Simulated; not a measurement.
**Property card for SrAl$_{2}$H$_{2}$**

These are results of DFT PBE, scalar-relativistic, plane waves, PAW, not measurements.

Settings: cutoff 420 eV, Γ-centred mesh 9×9×8 on the computed 5-atom cell, Gaussian smearing of 0.10 eV; no spin polarisation.

The structure is relaxed at this level of theory with its symmetry kept. Whether it is the stable form of this composition wasn't checked.

```yaml
crystal:
  lattice:
    - [4.53614, 0.00000, 0.00000]
    - [-2.26807, 3.92842, 0.00000]
    - [0.00000, 0.00000, 4.70708]
  atoms:
    - { symbol: Sr, position: [0.00000, 0.00000, 0.00000] }
    - { symbol: Al, position: [0.33333, 0.66667, 0.46171] }
    - { symbol: Al, position: [0.66667, 0.33333, 0.53829] }
    - { symbol: H, position: [0.33333, 0.66667, 0.09653] }
    - { symbol: H, position: [0.66667, 0.33333, 0.90347] }
```

Task: Formation energy from the elements' standard states (uncorrected)?

Result: -0.301 eV/atom.

Task: Density of states at the Fermi level?

Result: 0.22 states/eV per cell (so small that it hangs on the mesh: a semimetal, or crossings between mesh points).

Task: Löwdin character within 0.5 eV of the Fermi level?

Result: Al 3p 71 %, unprojected 17 %.

Task: Bader charges (e)?

Result: Sr (1 in the cell) 1.40, Al (2 in the cell) 0.10, H (2 in the cell) -0.80.

Cost: 4 timed runs behind this took 1.9 s to 5.2 min of wall time each, on one thread of Intel Xeon at 2.5 GHz (Skylake/Cascade Lake), where recorded. Of these: PBE single point, 5.2 min. Launch command of the longest: `dft run input.yaml --threads 1 --pin off --max-ram 2560MiB --backend cpu --events-out ev --progress --plain --runs-dir out`. Some hosts were shared, so the times are rough. The program was a development build.
